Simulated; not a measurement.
**NaTaO3: field gradients at two levels of theory**

Cell: a computed structure from the Materials Project (it need not be an observed phase), taken as it stands.

Space group Cmcm (No. 63); a = 7.7255, b = 7.8077, c = 7.8203 Å.

```csv
site,Wyckoff,site symmetry,x,y,z
Na1,4c,m2m,0.5000,0.5118,0.2500
Na3,4c,m2m,0.5000,0.0024,0.2500
Ta,8d,-1,0.2500,0.7500,0.5000
O9,8g,..m,0.7084,0.7435,0.2500
O13,8f,m..,0.5000,0.2916,0.0404
O17,8e,2..,0.2935,0.0000,0.5000
```

One atom of each set is listed; the run and its k-mesh use a cell of 20 atoms with edges of 5.49, 5.49, 7.82 Å.

First run. Level of theory: DFT, PBE, plane waves and PAW, scalar-relativistic, 420 eV cutoff, Γ-centred 4×4×3 k-points, Fermi–Dirac smearing 0.02 eV.

```
site  V_zz (10²¹ V/m²)     η
 Na1             -0.99  0.78
 Na3              0.51  0.69
  Ta              0.83  0.70
  O9              1.54  0.17
 O13              1.53  0.35
 O17              1.46  0.22
```

Second run. The same atoms and settings, except that spin–orbit coupling is included (fully relativistic PAW files).

(1) Given the first result, estimate the second.

Results:

(1) 

```csv
site,V_zz,η,change of V_zz
Na1,-0.99,0.78,0.00
Na3,0.51,0.69,0.00
Ta,0.82,0.69,-0.01
O9,1.61,0.16,+0.07
O13,1.60,0.33,+0.07
O17,1.53,0.20,+0.07
```

The largest change of V_zz is on O17, from 1.46 to 1.53. In per cent, |V_zz| changes by 0 on Na, -1 on Ta, +4 to +5 on O (all sites that start above 0.5).

At this cell the principal stresses reach 5 GPa in size with PBE, which can matter for small gradients. With these PAW files V_zz is typically within 2 to 3 % of all-electron values, but misses above 10 % occur on Ta.

Of two timed runs behind this (inputs of 20 atoms), the shorter took 32 s of wall time and the longer 5.3 min, on one thread of Arm Neoverse V1. Launch command: `dft run input.yaml --threads 1 --pin off --max-ram 3072MiB --backend cpu --events-out ev --progress --plain --runs-dir out`. The hosts were shared, and the program was a development build.
